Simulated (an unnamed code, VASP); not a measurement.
## Two plane-wave programs on BAs

```
B As
1.0
     2.38389   -2.38389    0.00000
     2.38389    0.00000   -2.38389
     4.76779    4.76779    4.76779
B As
3 3
Direct
  0.00000 0.00000 0.00000
  0.33333 0.33333 0.66667
  0.66667 0.66667 0.33333
  0.66667 0.66667 0.08333
  0.00000 0.00000 0.75000
  0.33333 0.33333 0.41667
```

Alike in both runs: task single point; functional PBEsol; k mesh 9 × 9 × 4; occupations gaussian, width 0.05 eV; no spin polarisation.

|  | VASP | unnamed code |
| --- | --- | --- |
| version | VASP 6.6.1 | unnamed code |
| potentials or method | VASP PAW PBE potentials, release 64 (B, As) | scalar-relativistic, plane waves, PAW |
| plane-wave cutoff (eV) | 520 | 520 |
| valence electrons in the cell | 24 | 54 |

```tsv
	VASP	unnamed code	unnamed code less VASP
gap on the k mesh at the Fermi level (eV)	1.19	1.20	+0.008
least direct gap on the mesh (eV)	2.64	2.64	+0.005
pressure (GPa)	0.9	0.0	-0.89
```

The two sets of potentials don't hold the same shells in valence.

Caveats: the PAW data sets were made with another functional, which shifts forces and pressure a little (VASP); an odd mesh through Γ misses points on the zone boundary, where band edges often lie.

Cost of the runs:

- unnamed code: 5.3 s of wall time on 2 threads of an Arm Neoverse V2, started by `dft run input.yaml --threads 2 --pin off --max-ram 4096MiB --backend cpu --events-out ev --progress --plain --runs-dir out`.

Each run was timed once on a shared host, so it is rough. A run may also have computed things that aren't shown. The unnamed code was a development build. These times show the scale of the cost.
